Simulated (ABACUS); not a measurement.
Crystal: ErAs.

```
CELL_PARAMETERS angstrom
0.00000 2.86600 2.86600
2.86600 0.00000 2.86600
2.86600 2.86600 0.00000
ATOMIC_POSITIONS crystal
Er 0.00000 0.00000 0.00000
As 0.50000 0.50000 0.50000
```

| Quantity | Value |
| --- | --- |
| Program | ABACUS 3.10.1 |
| Task | single point |
| Functional | PBE |
| Potentials or basis | PseudoDojo NC SR 0.4.1 PBE standard, lanthanides 3+ (f in core) |
| Cutoff | 1143 eV |
| Density cutoff | 4572 eV |
| Basis | plane waves |
| k mesh | 8 × 8 × 8 |
| Occupations | fermi-dirac, width 0.05 eV |
| Spin | collinear spin, ferromagnetic start |
| Starting moments | [1.0, 1.0] μB |

On this cell: largest force zero by symmetry; net moment 0.00 μB per cell; band gap on the k mesh none (metal or under the smearing width).

The same run follows on a disturbed copy (atoms moved at random, drawn with an rms of 0.05 Å):

```
Er As
1.0
     0.00000    2.86600    2.86600
     2.86600    0.00000    2.86600
     2.86600    2.86600    0.00000
Er As
1 1
Cartesian
  -0.0061 -0.0307 -0.0314
  2.8518 2.8534 2.8901
```

Task: What changes?

Result: The energy (extrapolated to zero smearing) moves by +4.8 meV/atom; largest force 0.322 eV/Å; net moment 0.00 μB per cell; band gap on the k mesh none (metal or under the smearing width).

Forces on the atoms (eV/Å):
```
Er  -0.044  0.097  0.303
As   0.044 -0.097 -0.303
```

Caveats: the magnetic or orbital state may not be the lowest; all typed moments are zero, and the program then starts from 1 μB on every atom; spin-orbit coupling is left out, which moves the levels of the heavy elements; the 4f electrons are frozen in the core as for a trivalent ion, so they carry no moment and show no levels; there are fewer bands than atomic start orbitals, so a level may be missed at k points of high symmetry (some runs).

Cost: of two timed runs behind this (PBE single point; inputs of 2 atoms), the shorter took 13 s of wall time and the longer 88 s, on 4 MPI ranks of AMD EPYC 9R45 (Zen 5). Launch command: `OMP_NUM_THREADS=1 mpirun -np 4 abacus > log`. The hosts were shared with other jobs, which can slow a run.
